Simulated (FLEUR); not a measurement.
# AgBr (Fm-3m) in FLEUR: settings compared, part 2 of 2

FLEUR MaX-R8.1 (patched build s14). Earlier steps stand in the parts before.

### 3 Equation of state, LDA+U, 22.22 Å³/atom (volume scaled by 0.94)

Changes to inp.xml since step 2:

```diff
@@ -9,6 +9,6 @@
       <coreElectrons ctail="T" frcor="F" kcrel="0" coretail_lmax="0"/>
-      <xcFunctional name="x-a" relativisticCorrections="F"/>
-      <magnetism jspins="2"/>
+      <xcFunctional name="vwn" relativisticCorrections="F"/>
+      <magnetism jspins="1"/>
       <soc l_soc="F" theta="0.0" phi="0.0" spav="F"/>
-      <expertModes spex="0" secvar="F" vdW="D3"/>
+      <expertModes spex="0" secvar="F"/>
       <geometryOptimization l_f="F" forcealpha="1.0" forcemix="BFGS" epsdisp="0.00001" epsforce="0.00001"/>
@@ -17,3 +17,3 @@
    <cell>
-      <bzIntegration valenceElectrons="36.0" mode="gauss" fermiSmearingEnergy="0.00183747">
+      <bzIntegration valenceElectrons="36.0" mode="hist" fermiSmearingEnergy="0.00734986">
          <kPointListSelection listName="default-1"/>
@@ -24,3 +24,3 @@
       <xi:include xmlns:xi="http://www.w3.org/2001/XInclude" href="sym.xml"> </xi:include>
-      <bulkLattice scale="1.0">
+      <bulkLattice scale="0.9795861087">
          <bravaisMatrix>
@@ -33,5 +33,5 @@
    <atomSpecies>
-      <species name="Silver (Ag.230" element="Ag" atomicNumber="47">
-         <mtSphere radius="2.59" gridPoints="857" logIncrement="0.015"/>
-         <atomicCutoffs lmax="10" lnonsphr="8"/>
+      <species name="Silver (Ag)" element="Ag" atomicNumber="47">
+         <mtSphere radius="2.63" gridPoints="879" logIncrement="0.015"/>
+         <atomicCutoffs lmax="11" lnonsphr="8"/>
          <electronConfig flipSpins="F">
@@ -39,6 +39,6 @@
             <valenceConfig>(4s1/2) (4p1/2) (4p3/2) (5s1/2) (4d3/2) (4d5/2)</valenceConfig>
-            <stateOccupation state="(5s1/2)" spinUp="0.615" spinDown="0.385"/>
+            <stateOccupation state="(5s1/2)" spinUp="0.500000" spinDown="0.500000"/>
          </electronConfig>
          <energyParameters s="5" p="5" d="4" f="4"/>
-         <ldaU l="2" U="3.5" J="0.0" l_amf="F"/>
+         <ldaU l="2" U="4.5" J="0.0" l_amf="F"/>
          <lo type="SCLO" l="0" n="4" eDeriv="0"/>
@@ -49,3 +49,3 @@
       <species name="Bromine (Br)" element="Br" atomicNumber="35">
-         <mtSphere radius="2.2" gridPoints="727" logIncrement="0.017"/>
+         <mtSphere radius="2.24" gridPoints="763" logIncrement="0.016"/>
          <atomicCutoffs lmax="9" lnonsphr="7"/>
@@ -66,4 +66,4 @@
    <atomGroups>
-      <atomGroup species="Silver (Ag.230">
-         <relPos label="                   1">.0074770000 .0164150000 -.0362050000</relPos>
+      <atomGroup species="Silver (Ag)">
+         <relPos label="                   1">.0000000000 .0000000000 .0000000000</relPos>
          <force calculate="T" relaxXYZ="TTT"/>
@@ -71,3 +71,3 @@
       <atomGroup species="Bromine (Br)">
-         <relPos label="                   2">-.4911100000 .4930830000 -.4921360000</relPos>
+         <relPos label="                   2">1.000/2.000 1.000/2.000 1.000/2.000</relPos>
          <force calculate="T" relaxXYZ="TTT"/>
```

Potentials or basis: all-electron, FLAPW.

The run is started by

```console
$ inpgen -f crystal.txt -profile fastHighL
$ # inp.xml edited to the form shown
$ fleur
```

Output:

```text
Welcome to FLEUR        (www.flapw.de)
      MaX-Release 8.1          (www.max-centre.eu)

 ========== k-point set info ==========
 Selected k-point list: default-1
 k-point list type: mesh
 8 x 8 x 8
 Number of k points: 29

 ------------Calculation Setup---------------------------
 Number of OMP-threads    :            1
 Number of basis functions:          360
 Approximate size of matrices (H+S) per k-point:         0.002 GB
 --------------------------------------------------------
 no density matrix found ... skipping LDA+U
 Reset of history
 Iteration:     1   Distance:       4.56138816 me/bohr^3
 Iteration:     2   Distance:       3.20238427 me/bohr^3
 Iteration:     3   Distance:       3.01773452 me/bohr^3
 Iteration:     4   Distance:       1.39224931 me/bohr^3
 Iteration:     5   Distance:       0.48973822 me/bohr^3
 Iteration:     6   Distance:       0.47075552 me/bohr^3
 Iteration:     7   Distance:       0.13709559 me/bohr^3
 Iteration:     8   Distance:       0.04059989 me/bohr^3
 Iteration:     9   Distance:       0.03854362 me/bohr^3
 Iteration:    10   Distance:       0.00364044 me/bohr^3
 Iteration:    11   Distance:       0.00152529 me/bohr^3
 Iteration:    12   Distance:       0.00049240 me/bohr^3
 Iteration:    13   Distance:       0.00004702 me/bohr^3

 ********************************************************************
 Run finished successfully
 Stop message:
   all done
 ********************************************************************
```

out.xml (last iteration):

```text
<iteration numberForCurrentRun="   13" overallNumber="   13">
         <energyParameters units="Htr">
            <atomicEP atomType="1" spin="1" branch="5s" branchLowest="-3.10" branchHighest="1.22" value="0.1460988135"/>
            <atomicEP atomType="1" spin="1" branch="5p" branchLowest="-1.76" branchHighest="1.82" value="0.2987474723"/>
            <atomicEP atomType="1" spin="1" branch="4d" branchLowest="-12.79" branchHighest="0.21" value="0.1011021469"/>
            <atomicEP atomType="1" spin="1" branch="4f" branchLowest="-9.99" branchHighest="2.11" value="0.6084444894"/>
            <loAtomicEP atomType="1" spin="1" branch="4s" branchLowest="-24.68" branchHighest="-3.10" value="-3.1048151335"/>
            <loAtomicEP atomType="1" spin="1" branch="4p" branchLowest="-20.07" branchHighest="-1.76" value="-1.7710668091"/>
            <loAtomicEP atomType="1" spin="1" branch="4p" branchLowest="-20.07" branchHighest="-1.76" value="-1.7710668091"/>
            <loAtomicEP atomType="1" spin="1" branch="4f" branchLowest="-9.99" branchHighest="2.11" value="0.6084425238"/>
[... 104 lines left out ...]
               (+1.89910,+0.00000) (+0.00000,+0.00000) (+0.00000,+0.00000) (+0.00000,+0.00000) (+0.01731,+0.00000)
               (+0.00000,+0.00000) (+1.88179,+0.00000) (+0.00000,+0.00000) (+0.00000,+0.00000) (+0.00000,+0.00000)
               (+0.00000,+0.00000) (+0.00000,+0.00000) (+1.91641,+0.00000) (+0.00000,+0.00000) (+0.00000,+0.00000)
               (+0.00000,+0.00000) (+0.00000,+0.00000) (+0.00000,+0.00000) (+1.88179,+0.00000) (+0.00000,+0.00000)
               (+0.01731,+0.00000) (+0.00000,+0.00000) (+0.00000,+0.00000) (+0.00000,+0.00000) (+1.89910,+0.00000)
            </densityMatrixFor>
         </ldaUDensityMatrix>
         <ldaUDensityMatrixConvergence>
            <distance spin="1" distance="0.000001"/>
         </ldaUDensityMatrixConvergence>
         <densityConvergence units="me/bohr^3">
            <chargeDensity spin="1" distance="0.0000470189"/>
         </densityConvergence>
      </iteration>
```

Wall time 14 s (1 thread of Intel Xeon 6975P-C (Granite Rapids), shared host); peak memory 0.09 GiB.

What came out:

| Property | Result |
| --- | --- |
| Free energy | -215400.4215 eV |
| Band gap on the k mesh | 1.07 eV, indirect (least direct gap 2.65 eV) |
| Valence electrons inside the program's atomic spheres | Ag 17.98; Br 15.01 (radii Ag 2.63, Br 2.24 bohr) |

Caveat: the plane-wave cutoff is short for the semicore states, which can make moduli rough.

### 4 Equation of state, LDA+U, 22.70 Å³/atom (volume scaled by 0.96)

Changes to inp.xml since step 3:

```diff
@@ -24,3 +24,3 @@
       <xi:include xmlns:xi="http://www.w3.org/2001/XInclude" href="sym.xml"> </xi:include>
-      <bulkLattice scale="0.9795861087">
+      <bulkLattice scale="0.9864848297">
          <bravaisMatrix>
```

The run is started by

```console
$ inpgen -f crystal.txt -profile fastHighL
$ # inp.xml edited to the form shown
$ fleur
```

Wall time 14 s (1 thread of Intel Xeon 6975P-C (Granite Rapids), shared host); peak memory 0.09 GiB.

It converged, with:

| Item | Value |
| --- | --- |
| Free energy | -215400.4090 eV |
| Band gap on the k mesh | 1.06 eV, indirect (least direct gap 2.57 eV) |
| Valence electrons inside the program's atomic spheres | Ag 17.96; Br 15.00 (radii Ag 2.63, Br 2.24 bohr) |

Caveat: the plane-wave cutoff is short for the semicore states, which can make moduli rough.

### 5 Equation of state, LDA+U, 23.64 Å³/atom

Changes to inp.xml since step 4:

```diff
@@ -24,3 +24,3 @@
       <xi:include xmlns:xi="http://www.w3.org/2001/XInclude" href="sym.xml"> </xi:include>
-      <bulkLattice scale="0.9864848297">
+      <bulkLattice scale="1.0000000000">
          <bravaisMatrix>
```

The run is started by

```console
$ inpgen -f crystal.txt -profile fastHighL
$ # inp.xml edited to the form shown
$ fleur
```

Wall time 16 s (1 thread of Intel Xeon 6975P-C (Granite Rapids), shared host); peak memory 0.09 GiB.

It converged, with:

- Free energy: -215400.3664 eV
- Band gap on the k mesh: 1.05 eV, indirect (least direct gap 2.42 eV)
- Valence electrons inside the program's atomic spheres: Ag 17.92; Br 14.99 (radii Ag 2.63, Br 2.24 bohr)

Caveat: the plane-wave cutoff is short for the semicore states, which can make moduli rough.

### 6 Equation of state, LDA+U, 24.59 Å³/atom (volume scaled by 1.04)

Changes to inp.xml since step 5:

```diff
@@ -24,3 +24,3 @@
       <xi:include xmlns:xi="http://www.w3.org/2001/XInclude" href="sym.xml"> </xi:include>
-      <bulkLattice scale="1.0000000000">
+      <bulkLattice scale="1.0131594038">
          <bravaisMatrix>
```

Potentials or basis: all-electron, FLAPW.

The run is started by

```console
$ inpgen -f crystal.txt -profile fastHighL
$ # inp.xml edited to the form shown
$ fleur
```

Wall time 17 s (1 thread of Intel Xeon 6975P-C (Granite Rapids), shared host); peak memory 0.09 GiB.

The run converged. Its results:

```
Free energy                                           : -215400.3070 eV
Band gap on the k mesh                                : 1.04 eV, indirect (least direct gap 2.29 eV)
Valence electrons inside the program's atomic spheres : Ag 17.89; Br 14.98 (radii Ag 2.63, Br 2.24 bohr)
```

Caveat: the plane-wave cutoff is short for the semicore states, which can make moduli rough.

### 7 Equation of state, LDA+U, 25.06 Å³/atom (volume scaled by 1.06)

Changes to inp.xml since step 6:

```diff
@@ -24,3 +24,3 @@
       <xi:include xmlns:xi="http://www.w3.org/2001/XInclude" href="sym.xml"> </xi:include>
-      <bulkLattice scale="1.0131594038">
+      <bulkLattice scale="1.0196128224">
          <bravaisMatrix>
```

The run is started by

```console
$ inpgen -f crystal.txt -profile fastHighL
$ # inp.xml edited to the form shown
$ fleur
```

Wall time 16 s (1 thread of Intel Xeon 6975P-C (Granite Rapids), shared host); peak memory 0.09 GiB.

The run converged. Its results:

```yaml
Free_energy: -215400.2720 eV
Band_gap_on_the_k_mesh: 1.04 eV, indirect (least direct gap 2.23 eV)
Valence_electrons_inside_the_program's_atomic_spheres: Ag 17.87; Br 14.97 (radii Ag 2.63, Br 2.24 bohr)
```

Caveat: the plane-wave cutoff is short for the semicore states, which can make moduli rough.

### 8 Equation of state, LDA+U

Potentials or basis: all-electron, FLAPW.

No new run: the results of the series are fitted here.

What came out:

```yaml
Equilibrium_volume: "21.64 Å³/atom (rough: see the caveat)"
Bulk_modulus: 65 GPa (rough)
```

Energy against volume, from the lowest point:
```tsv
volume (Å³/atom)	energy (meV/atom)
22.225	0.00
22.698	6.25
23.644	27.57
24.589	57.26
25.062	74.75
```

Caveat: the minimum lies near or beyond the end of the volumes run; the plane-wave cutoff is short for the semicore states, which can make moduli rough.
